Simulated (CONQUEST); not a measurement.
Crystal: ZrRu.

```
Ru Zr
1.0
     3.25300    0.00000    0.00000
     0.00000    3.25300    0.00000
     0.00000    0.00000    3.25300
Ru Zr
1 1
Direct
  0.00000 0.00000 0.00000
  0.50000 0.50000 0.50000
```

```yaml
Program: CONQUEST 1.3
Task: single point
Functional: PBE
Potentials_or_basis: PseudoDojo NC PBE, DZP, grid cutoff 120 Ha
k_mesh: 8 × 8 × 8
Occupations: fermi-dirac, width 0.05 eV
Spin: no spin polarisation
```

On this cell: pressure 4.8 GPa; largest force zero by symmetry; band gap on the k mesh none (metal or under the smearing width).

The same run follows on a disturbed copy (atoms moved at random, drawn with an rms of 0.05 Å):

```
CELL_PARAMETERS angstrom
3.25300 0.00000 0.00000
0.00000 3.25300 0.00000
0.00000 0.00000 3.25300
ATOMIC_POSITIONS crystal
Ru 0.98656 0.00654 0.00591
Zr 0.50579 0.50643 0.50271
```

Task: What does the disturbed cell give?

Result: The energy (extrapolated to zero smearing) moves by +7.3 meV/atom; pressure 4.9 GPa; largest force 0.484 eV/Å; band gap on the k mesh none (metal or under the smearing width).

Forces in eV/Å, atoms in the order of the input:
```
Ru   0.470  0.003 -0.077
Zr  -0.478  0.010  0.076
```

Stress tensor (GPa, compression positive):
```
 4.78 -0.05  0.02
-0.05  4.89 -0.13
 0.02 -0.13  4.90
```

Caveats: the basis of atomic orbitals isn't converged, which shifts pressures, moduli and gaps.

Time and hardware: two timed runs behind this (PBE single point) needed 2.9 min of wall time each, on one thread of Intel Xeon Platinum 8259CL (Skylake/Cascade Lake). Launch command: `Conquest`. The hosts were shared with other jobs, which can slow a run.
